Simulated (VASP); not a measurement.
# VH2 (Fm-3m) in VASP: notebook

Runs on VH2. Level: PBEsol. Tasks: single point.

All numbers are computed with VASP 6.6.1; they aren't measurements. Logs are shortened: lines on timing, memory, paths and dates and some standing lists are left out, and cuts for length are marked.

### Step 1. Starting point

Symmetry: Fm-3m, No. 225, cubic system. Conventional cell: a = 4.271 Å, b = 4.271 Å, c = 4.271 Å, α = 90.00°, β = 90.00°, γ = 90.00°. Around V (site symmetry m-3m) lie 8 H at 1.85 Å. H (site symmetry -43m) has 4 V at 1.85 Å as nearest neighbours.

### Step 2. Single point, PBEsol, collinear spin, ferromagnetic start

Contents of INCAR:

```
PREC     = Accurate       # precision mode
ENCUT    = 400            # plane-wave cutoff, eV
EDIFF    = 1E-6           # SCF threshold, eV
ISMEAR   = 0              # smearing method
SIGMA    = 0.05           # smearing width, eV
LREAL    = F              # projectors in reciprocal space
LASPH    = F              # aspherical terms in the spheres
NELM     = 100            # most SCF steps
ALGO     = Normal         # electronic algorithm
ISIF     = 2              # what is computed and relaxed
LWAVE    = F              # write WAVECAR
LCHARG   = F              # write CHGCAR
ISPIN    = 2              # spin polarisation
MAGMOM   = 2 0 0          # initial moments
LORBIT   = 11             # projections on sites
LMAXMIX  = 4              # l up to which the mixer works
GGA      = PS             # functional
NBANDS   = 18             # bands
ADDGRID  = F
```

Contents of KPOINTS:

```
Automatic mesh
0
Gamma
  4 4 4
```

Contents of POSCAR:

```
VH2
1.0
    0.0000000000      2.1355000000      2.1355000000
    2.1355000000      0.0000000000      2.1355000000
    2.1355000000      2.1355000000      0.0000000000
V H
1 2
Direct
    0.0000000000      0.0000000000      0.0000000000
    0.7500000000      0.7500000000      0.7500000000
    0.2500000000      0.2500000000      0.2500000000
```

Potentials or basis: VASP PAW PBE potentials, release 64 (V_sv, H).

On the command line:

```sh
cat potpaw_PBE.64/V_sv/POTCAR potpaw_PBE.64/H/POTCAR > POTCAR
mpirun -np 1 vasp_std > vasp.out
```

OUTCAR:

```text
PREC = Accurate
   ENCUT = 400
   EDIFF = 1E-6
   ISMEAR = 0
   LREAL = F
   LASPH = F
   NELM = 100
   ISIF = 2
   ISPIN = 2
   LORBIT = 11
   GGA = PS

 Found      8 irreducible k-points:

 Following reciprocal coordinates:
            Coordinates               Weight
  0.000000  0.000000  0.000000      1.000000
  0.250000  0.000000  0.000000      8.000000
  0.500000  0.000000  0.000000      4.000000
  0.250000  0.250000  0.000000      6.000000
  0.500000  0.250000  0.000000     24.000000
 -0.250000  0.250000  0.000000     12.000000
   k-points           NKPTS =      8   k-points in BZ     NKDIM =      8   number of bands    NBANDS=     18
   number of dos      NEDOS =    301   number of ions     NIONS =      3
   total plane-waves  NPLWV =   8000
   dimension x,y,z NGX =    20 NGY =   20 NGZ =   20
   dimension x,y,z NGXF=    40 NGYF=   40 NGZF=   40
   ions per type =               1   2
   NGX,Y,Z   is equivalent  to a cutoff of  11.01, 11.01, 11.01 a.u.
   NGXF,Y,Z  is equivalent  to a cutoff of  22.02, 22.02, 22.02 a.u.
 SYSTEM =  unknown system
   PREC   = accura    normal or accurate (medium, high low for compatibility)
   ISTART =      0    job   : 0-new  1-cont  2-samecut
   ICHARG =      2    charge: 1-file 2-atom 10-const
   ISPIN  =      2    spin polarized calculation?
   LNONCOLLINEAR =      F non collinear calculations
   LSORBIT =      F    spin-orbit coupling
   LASPH  =      F    aspherical Exc in radial PAW
   ENCUT  =  400.0 eV  29.40 Ry    5.42 a.u.   4.92  4.92  4.92*2*pi/ulx,y,z
   NELM   =    100;   NELMIN=  2; NELMDL= -5     # of ELM steps
   EDIFF  = 0.1E-05   stopping-criterion for ELM
   LREAL  =      F    real-space projection
   EDIFFG = 0.1E-04   stopping-criterion for IOM
   NSW    =      0    number of steps for IOM
   IBRION =     -1    ionic relax: 0-MD 1-quasi-New 2-CG
   NFREE  =      0    steps in history (QN), initial steepest desc. (CG)
   ISIF   =      2    stress and relaxation
   ISYM   =      2    0-nonsym 1-usesym 2-fastsym
   POTIM  = 0.5000    time-step for ionic-motion
   TEBEG  =    0.0;   TEEND  =   0.0 temperature during run
   PSTRESS=    0.0 pullay stress
   NELECT =      15.0000    total number of electrons
   NUPDOWN=      -1.0000    fix difference up-down
   EMIN   =  10.00;   EMAX   =-10.00  energy-range for DOS
   EFERMI =   0.00;   METHOD = LEGACY
   ISMEAR =     0;   SIGMA  =   0.05  broadening in eV -4-tet -1-fermi 0-gaus
   EFERMI_NEDOS =   21; number of points for ismear=-14 and -15
   IALGO  =     38    algorithm
   IMIX   =      4    mixing-type and parameters
     AMIX     =   0.40;   BMIX     =  1.00
     AMIX_MAG =   1.60;   BMIX_MAG =  1.00
  volume/ion in A,a.u.               =       6.49        43.81
  Fermi-wavevector in a.u.,A,eV,Ry     =   1.500591  2.835706 30.637237  2.251773
  Thomas-Fermi vector in A             =   2.612072
   LORBIT       =     11    0 simple, 1 ext, 2 COOP (PROOUT), +10 PAW based schemes
   GGA     = PS    functional components
   LHFCALC =     F    Hartree Fock is set to
   AEXX    =    0.0000 exact exchange contribution
   IVDW    =     0    specifies the selected vdW correction
   LEPSILON=     F    determine dielectric tensor
   LRPA    =     F    only Hartree local field effects (RPA)
 spin polarized calculation
 Gauss-broadening in eV      SIGMA  =   0.05
  energy-cutoff  :      400.00
  volume of cell :       19.48
 maximum number of plane-waves:       363
   NGX =  9   NGY =  9   NGZ =  9

 number of electron      15.0000006 magnetization       0.5934639

 Free energy of the ion-electron system (eV)
  ---------------------------------------------------
  ext. energy  EPLUGINS =         0.00000000
  ---------------------------------------------------
  free energy    TOTEN  =       -16.92060583 eV

  energy without entropy =      -16.91533134  energy(sigma->0) =      -16.91796859

 E-fermi :   7.8904     XC(G=0): -12.2816

 val. band max:        7.8826785799   @ k =   0.5000   0.2500   0.0000
 cond. band min:       8.0395186470   @ k =  -0.2500   0.5000   0.2500
 fundamental gap:      0.1568400671
 Fermi energy:         7.8903798939

 spin component 1

 k-point     1 :       0.0000    0.0000    0.0000
  band No.  band energies     occupation
      1     -56.5955      1.00000
      2     -30.4100      1.00000
      3     -30.4100      1.00000
      4     -30.4100      1.00000
      5      -3.4201      1.00000
      6       6.8066      1.00000
[... 10 lines left out ...]
     17      27.0566      0.00000
     18      27.0566      0.00000
[... 88 lines left out ...]
      2     -30.6458      1.00000
      3     -30.5473      1.00000
      4     -30.4538      1.00000
      5       0.0300      1.00000
      6       2.5468      1.00000
[... 10 lines left out ...]
     17      32.0846      0.00000
     18      33.3490      0.00000

 [... further k-points ...]

 spin component 2

 k-point     1 :       0.0000    0.0000    0.0000
  band No.  band energies     occupation
      1     -56.0464      1.00000
      2     -29.8646      1.00000
      3     -29.8646      1.00000
      4     -29.8646      1.00000
      5      -3.3012      1.00000
      6       7.2306      1.00000
[... 10 lines left out ...]
     17      27.3009      0.00000
     18      27.3009      0.00000
[... 88 lines left out ...]
      2     -30.1059      1.00000
      3     -30.0049      1.00000
      4     -29.9092      1.00000
      5       0.1515      1.00000
      6       2.7156      1.00000
[... 10 lines left out ...]
     17      32.3709      0.00000
     18      33.5449      0.00000

 [... further k-points ...]

------------------------ aborting loop because EDIFF is reached ----------------------------------------

  FORCE on cell =-STRESS in cart. coord.  units (eV):
  Direction    XX          YY          ZZ          XY          YZ          ZX
  --------------------------------------------------------------------------------------
  -------------------------------------------------------------------------------------
  Total       -1.4964313     -1.4964313     -1.4964313      0.0000000      0.0000000     -0.0000000
  in kB     -123.0945012   -123.0945012   -123.0945012      0.0000000      0.0000000     -0.0000000
  external PRESSURE =    -123.0945012 kB  Pullay stress =       0.0000000 kB

 VOLUME and BASIS-vectors are now :
 -----------------------------------------------------------------------------
  energy-cutoff  :      400.00
  volume of cell :       19.48
      direct lattice vectors                 reciprocal lattice vectors
     0.000000000  2.135500000  2.135500000    -0.234137204  0.234137204  0.234137204
     2.135500000  0.000000000  2.135500000     0.234137204 -0.234137204  0.234137204
     2.135500000  2.135500000  0.000000000     0.234137204  0.234137204 -0.234137204

 POSITION                                       TOTAL-FORCE (eV/Angst)
 -----------------------------------------------------------------------------------
      0.00000      0.00000      0.00000         0.000000      0.000000      0.000000
      3.20325      3.20325      3.20325        -0.000000     -0.000000      0.000000
      1.06775      1.06775      1.06775         0.000000      0.000000     -0.000000
 -----------------------------------------------------------------------------------
    total drift:                               -0.000000     -0.000000     -0.000000

  FREE ENERGIE OF THE ION-ELECTRON SYSTEM (eV)
  ---------------------------------------------------
  free  energy   TOTEN  =       -16.9206058349 eV

  energy  without entropy=      -16.9153313413  energy(sigma->0) =      -16.91796859

 total charge

# of ion       s       p       d       tot
------------------------------------------
    1        2.209   6.218   3.162  11.589
    2        0.563   0.024   0.000   0.587
    3        0.563   0.024   0.000   0.587
--------------------------------------------------
tot          3.335   6.267   3.162  12.764

 magnetization (x)

# of ion       s       p       d       tot
------------------------------------------
    1        0.002   0.005   0.549   0.556
    2       -0.008   0.003   0.000  -0.005
    3       -0.008   0.003   0.000  -0.005
--------------------------------------------------
tot         -0.014   0.010   0.549   0.546
```

OSZICAR:

```text
N       E                     dE             d eps       ncg     rms          rms(c)
DAV:   1     0.857431280064E+02    0.85743E+02   -0.66052E+03   592   0.738E+02
DAV:   2    -0.170150828897E+02   -0.10276E+03   -0.98227E+02   594   0.241E+02
DAV:   3    -0.191874520830E+02   -0.21724E+01   -0.21539E+01   626   0.378E+01
DAV:   4    -0.191959125719E+02   -0.84605E-02   -0.84597E-02   656   0.248E+00
DAV:   5    -0.191959644556E+02   -0.51884E-04   -0.51883E-04   632   0.186E-01    0.243E+01
DAV:   6    -0.169360241392E+02    0.22599E+01   -0.27187E+00   590   0.282E+01    0.376E+00
DAV:   7    -0.169304359651E+02    0.55882E-02   -0.29616E-01   582   0.480E+00    0.310E+00
DAV:   8    -0.169161679859E+02    0.14268E-01   -0.20376E-02   616   0.145E+00    0.190E+00
DAV:   9    -0.169200522554E+02   -0.38843E-02   -0.34537E-03   626   0.543E-01    0.375E-01
DAV:  10    -0.169204338367E+02   -0.38158E-03   -0.93370E-04   596   0.301E-01    0.189E-01
DAV:  11    -0.169206056170E+02   -0.17178E-03   -0.14202E-04   596   0.125E-01    0.359E-02
DAV:  12    -0.169206058349E+02   -0.21792E-06   -0.74043E-06   614   0.264E-02
   1 F= -.16920606E+02 E0= -.16917969E+02  d E =-.527449E-02  mag=     0.5937
```

Wall time 2.2 s (1 thread of AMD EPYC 9R45 (Zen 5), shared host); peak memory 0.1 GiB.

These settings aren't checked as converged: the numbers below hold their error.

Results:

```yaml
Free_energy: -16.9206 eV
Pressure: -12.3 GPa
Band_gap_on_the_k_mesh: none (metal or under the smearing width)
Net_moment: 0.59 μB per cell
Site_moments: V +0.56; H -0.01 μB
Valence_electrons_inside_the_program's_atomic_spheres: V 11.59; H 0.59
```

Caveat: the k mesh is coarse (spacing up to 0.64 Å⁻¹), so the values aren't converged; the PAW data sets were made with another functional, which shifts forces and pressure a little.

### Step 3. Single point, PBEsol, collinear spin, ferromagnetic start

INCAR is that of step 2.

KPOINTS is that of step 2.

Contents of POSCAR:

```
VH2
1.0
    0.0000000000      2.1355000000      2.1355000000
    2.1355000000      0.0000000000      2.1355000000
    2.1355000000      2.1355000000      0.0000000000
V H
1 2
Direct
    0.0461010000     -0.0262600000     -0.0131470000
    0.7548850000      0.7642400000      0.7593950000
    0.2340980000      0.2684520000      0.2434820000
```

Potentials or basis: VASP PAW PBE potentials, release 64 (V_sv, H).

On the command line:

```sh
cat potpaw_PBE.64/V_sv/POTCAR potpaw_PBE.64/H/POTCAR > POTCAR
mpirun -np 1 vasp_std > vasp.out
```

OUTCAR:

```text
PREC = Accurate
   ENCUT = 400
   EDIFF = 1E-6
   ISMEAR = 0
   LREAL = F
   LASPH = F
   NELM = 100
   ISIF = 2
   ISPIN = 2
   LORBIT = 11
   GGA = PS

 Found     36 irreducible k-points:

 Following reciprocal coordinates:
            Coordinates               Weight
  0.000000  0.000000  0.000000      1.000000
  0.250000  0.000000  0.000000      2.000000
  0.000000  0.250000  0.000000      2.000000
  0.000000  0.000000  0.250000      2.000000
  0.250000  0.250000  0.250000      2.000000
  0.500000  0.000000  0.000000      1.000000
   k-points           NKPTS =     36   k-points in BZ     NKDIM =     36   number of bands    NBANDS=     18
   number of dos      NEDOS =    301   number of ions     NIONS =      3
   total plane-waves  NPLWV =   8000
   dimension x,y,z NGX =    20 NGY =   20 NGZ =   20
   dimension x,y,z NGXF=    40 NGYF=   40 NGZF=   40
   ions per type =               1   2
   NGX,Y,Z   is equivalent  to a cutoff of  11.01, 11.01, 11.01 a.u.
   NGXF,Y,Z  is equivalent  to a cutoff of  22.02, 22.02, 22.02 a.u.
 SYSTEM =  unknown system
[... 324 lines left out ...]

------------------------ aborting loop because EDIFF is reached ----------------------------------------

  FORCE on cell =-STRESS in cart. coord.  units (eV):
  Direction    XX          YY          ZZ          XY          YZ          ZX
  --------------------------------------------------------------------------------------
  -------------------------------------------------------------------------------------
  Total       -1.3517479     -1.2927129     -1.2075613     -0.0964475      0.1440188      0.2567283
  in kB     -111.1930270   -106.3368885    -99.3324229     -7.9336497     11.8468009     21.1181397
  external PRESSURE =    -105.6207795 kB  Pullay stress =       0.0000000 kB

 VOLUME and BASIS-vectors are now :
 -----------------------------------------------------------------------------
  energy-cutoff  :      400.00
  volume of cell :       19.48
      direct lattice vectors                 reciprocal lattice vectors
     0.000000000  2.135500000  2.135500000    -0.234137204  0.234137204  0.234137204
     2.135500000  0.000000000  2.135500000     0.234137204 -0.234137204  0.234137204
     2.135500000  2.135500000  0.000000000     0.234137204  0.234137204 -0.234137204

 POSITION                                       TOTAL-FORCE (eV/Angst)
 -----------------------------------------------------------------------------------
      4.18685      2.20587      2.17787         0.977063     -0.637059     -0.041750
      3.25372      3.23374      3.24409        -0.585643      0.131956      0.080130
      1.09324      1.01987      1.07320        -0.391420      0.505103     -0.038380
 -----------------------------------------------------------------------------------
    total drift:                               -0.000170      0.000073     -0.000181

  FREE ENERGIE OF THE ION-ELECTRON SYSTEM (eV)
  ---------------------------------------------------
  free  energy   TOTEN  =       -16.8291510233 eV

  energy  without entropy=      -16.8247081573  energy(sigma->0) =      -16.82692959

 total charge

# of ion       s       p       d       tot
------------------------------------------
    1        2.213   6.221   3.168  11.601
    2        0.567   0.025   0.000   0.592
    3        0.568   0.025   0.000   0.592
--------------------------------------------------
tot          3.347   6.270   3.168  12.786

 magnetization (x)

# of ion       s       p       d       tot
------------------------------------------
    1        0.002   0.005   0.548   0.556
    2       -0.008   0.003   0.000  -0.005
    3       -0.008   0.003   0.000  -0.005
--------------------------------------------------
tot         -0.014   0.011   0.548   0.546
```

stdout:

```text
POSCAR found type information on POSCAR V H
 POSCAR found :  2 types and       3 ions
 scaLAPACK will be used
 -----------------------------------------------------------------------------
|                                                                             |
|                                                                             |
|     You enforced a specific xc type in the INCAR file but a different       |
|     I HOPE YOU KNOW WHAT YOU ARE DOING!                                     |
|                                                                             |
 -----------------------------------------------------------------------------

 LDA part: xc-table for (Slater+PW92), standard interpolation
 POSCAR, INCAR and KPOINTS ok, starting setup
 FFT: planning ... GRIDC
 FFT: planning ... GRID_SOFT
 FFT: planning ... GRID
 WAVECAR not read
 entering main loop
```

Wall time 7.5 s (1 thread of AMD EPYC 9R45 (Zen 5), shared host); peak memory 0.1 GiB.

The run converged, but some of its settings lie outside the range that counts as converged, so its numbers aren't taken as properties of the crystal.

Results:

- Free energy: -16.8292 eV
- Pressure: -10.6 GPa
- Largest force: 1.167 eV/Å
- Band gap on the k mesh: none (metal or under the smearing width)
- Net moment: 0.59 μB per cell
- Site moments: V +0.56; H -0.01 μB
- Valence electrons inside the program's atomic spheres: V 11.60; H 0.59

Caveat: the k mesh is coarse (spacing up to 0.64 Å⁻¹), so the values aren't converged; the PAW data sets were made with another functional, which shifts forces and pressure a little.

### Step 4. Single point, PBEsol, collinear spin, ferromagnetic start

Changes to INCAR since step 3:

```diff
@@ -1,8 +1,8 @@
-PREC     = Accurate       # precision mode
+PREC     = Normal         # precision mode
 ENCUT    = 400            # plane-wave cutoff, eV
-EDIFF    = 1E-6           # SCF threshold, eV
+EDIFF    = 1E-4           # SCF threshold, eV
 ISMEAR   = 0              # smearing method
 SIGMA    = 0.05           # smearing width, eV
-LREAL    = F              # projectors in reciprocal space
-LASPH    = F              # aspherical terms in the spheres
+LREAL    = Auto         
+LASPH    = T              # aspherical terms in the spheres
 NELM     = 100            # most SCF steps
```

KPOINTS is that of step 3.

Contents of POSCAR:

```
VH2
1.0
    0.0000000000      2.1355000000      2.1355000000
    2.1355000000      0.0000000000      2.1355000000
    2.1355000000      2.1355000000      0.0000000000
V H
1 2
Direct
    0.0000000000      0.0000000000      0.0000000000
    0.7500000000      0.7500000000      0.7500000000
    0.2500000000      0.2500000000      0.2500000000
```

On the command line:

```sh
cat potpaw_PBE.64/V_sv/POTCAR potpaw_PBE.64/H/POTCAR > POTCAR
mpirun -np 1 vasp_std > vasp.out
```

It took 2.9 s on 1 thread of AMD EPYC 9R45 (Zen 5), shared host; peak memory 0.09 GiB.

The run converged, but some of its settings lie outside the range that counts as converged, so its numbers aren't taken as properties of the crystal.

Results:

```
Free energy                                           : -16.9241 eV
Pressure                                              : -12.5 GPa
Band gap on the k mesh                                : none (metal or under the smearing width)
Net moment                                            : 0.59 μB per cell
Site moments                                          : V +0.56; H -0.01 μB
Valence electrons inside the program's atomic spheres : V 11.59; H 0.59
```

Caveat: the k mesh is coarse (spacing up to 0.64 Å⁻¹), so the values aren't converged; the PAW data sets were made with another functional, which shifts forces and pressure a little.

### Step 5. Single point, PBEsol, collinear spin, ferromagnetic start

INCAR is that of step 4.

KPOINTS is that of step 4.

Contents of POSCAR:

```
VH2
1.0
    0.0000000000      2.1355000000      2.1355000000
    2.1355000000      0.0000000000      2.1355000000
    2.1355000000      2.1355000000      0.0000000000
V H
1 2
Direct
    0.0461010000     -0.0262600000     -0.0131470000
    0.7548850000      0.7642400000      0.7593950000
    0.2340980000      0.2684520000      0.2434820000
```

On the command line:

```sh
cat potpaw_PBE.64/V_sv/POTCAR potpaw_PBE.64/H/POTCAR > POTCAR
mpirun -np 1 vasp_std > vasp.out
```

Wall time 7.2 s (1 thread of AMD EPYC 9R45 (Zen 5), shared host); peak memory 0.09 GiB.

The run converged, but some of its settings lie outside the range that counts as converged, so its numbers aren't taken as properties of the crystal.

What came out:

```yaml
Free_energy: -16.8328 eV
Pressure: -10.7 GPa
Largest_force: 1.167 eV/Å
Band_gap_on_the_k_mesh: none (metal or under the smearing width)
Net_moment: 0.59 μB per cell
Site_moments: V +0.56; H -0.01 μB
Valence_electrons_inside_the_program's_atomic_spheres: V 11.60; H 0.59
```

Caveat: the k mesh is coarse (spacing up to 0.64 Å⁻¹), so the values aren't converged; the PAW data sets were made with another functional, which shifts forces and pressure a little.

### Step 6. The reference run

An earlier run on the cell as given: functional PBE; potentials or basis VASP PAW PBE potentials, release 64 (V_sv, H); cutoff 520 eV; k mesh 11 × 11 × 11; occupations fermi-dirac, width 0.05 eV; collinear spin, ferromagnetic start; starting moments [2.0, 0.0, 0.0] μB.

* Pressure: -6.8 GPa
* Band gap on the k mesh: none (metal or under the smearing width)
* Net moment: 0.00 μB per cell
* Valence electrons inside the program's atomic spheres: V 11.57; H 0.60
